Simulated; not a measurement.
Run this with the program, Python API and show what comes out.

Script `robust_cs.py`:
```python
'''Stop the SCF of Cs from a callback once the residual is small.'''

import dft

crystal = (
    dft.Lattice.from_parameters(4.231327, 4.231327, 4.231327, alpha=60.0, beta=60.0, gamma=60.0)
    .atom('Cs', [0.0, 0.0, 0.0])
)

setup = (
    crystal.calculation()
    .kpoints(mesh=(4, 4, 4), center='monkhorst-pack')
    .occupations('Marzari-Vanderbilt', width=0.2)
    .scf(extra_bands=6, lower_state_search='off')
    .functional('PBEsol')
)

token = dft.CancelToken()


def watch(event):
    if event['event'] == 'scf_iter':
        row = event['data']
        print(f'iteration {row["iter"]:2d}  Harris-Foulkes {row["harris_foulkes_ev"]:.5f} eV  residual {row["dr2_ev"]:.2e} eV')
        if row['dr2_ev'] < 1e-4:
            token.cancel()


try:
    setup.session().plan().execute(on_event=watch, cancel=token)
    print('finished before the stop was seen')
except dft.CancelledError:
    print('stopped by the token')
```

Running `python robust_cs.py` prints:
```text
DeckWarning: basis.ecutwfc = 420 eV, auto-derived from the records' recommended cutoffs: set by Cs (normal level)
DeckWarning: crystal.symmetry: narrowed to the stabiliser of the k-point mesh — unitary ops 48 → 12; excluded 36 operations that carry a point of the 4×4×4 mesh (shift [0.5, 0.5, 0.5]) off the mesh (the run samples exactly the mesh kpoints.mp_grid names, as under crystal.symmetry.detect: false, and its converged state [...]
iteration  1  Harris-Foulkes -5585.39711 eV  residual 4.35e-03 eV
iteration  2  Harris-Foulkes -5585.39722 eV  residual 8.53e-04 eV
iteration  3  Harris-Foulkes -5585.39728 eV  residual 4.73e-05 eV
stopped by the token
```
(Warnings from the package without file and line, shortened.)

The settings weren't tested for convergence. This isn't the structure that Cs takes at ambient conditions. Finished in 0.9 s on 1 thread of Arm Neoverse V1, on a shared host, peak memory 0.3 GiB.

(Lines on the test bed's own set-up are left out of the output.)
